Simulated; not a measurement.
**CdAu (Pmma)**

All numbers below come from an electronic-structure code, DFT PBEsol, scalar-relativistic, plane waves, PAW.

Settings: cutoff 420 eV, Γ-centred mesh 10×14×10 on the computed 4-atom cell, Gaussian smearing of 0.10 eV; no spin polarisation.

The structure is relaxed at this level of theory with its symmetry kept. Whether it is the stable form of this composition wasn't checked.

```
Cd Au
1.0
     4.79452    0.00000    0.00000
     0.00000    3.05081    0.00000
     0.00000    0.00000    4.96927
Cd Au
2 2
Direct
  0.25000 0.00000 0.30680
  0.75000 0.00000 0.69320
  0.25000 0.50000 0.81140
  0.75000 0.50000 0.18860
```

Q: Formation energy from the elements' standard states (uncorrected)?

A: -0.193 eV/atom.

Q: Density of states at the Fermi level?

A: 1.19 states/eV per cell.

Q: Bulk modulus?

A: 113 GPa.

Q: Its pressure derivative?

A: 6.4.

Q: Bader charges (e)?

A: Cd (2 in the cell) 0.47, Au (2 in the cell) -0.47.

Spin-orbit coupling is left out, which matters for the bands of heavy elements.

Run times: 10 of the runs behind this took 0.79 s to 10 min of wall time each (median 46 s), on 1 to 4 threads of AMD EPYC 9R45 (Zen 5) or Arm Neoverse V1 (where recorded). Some hosts were shared, and the program was a development build.
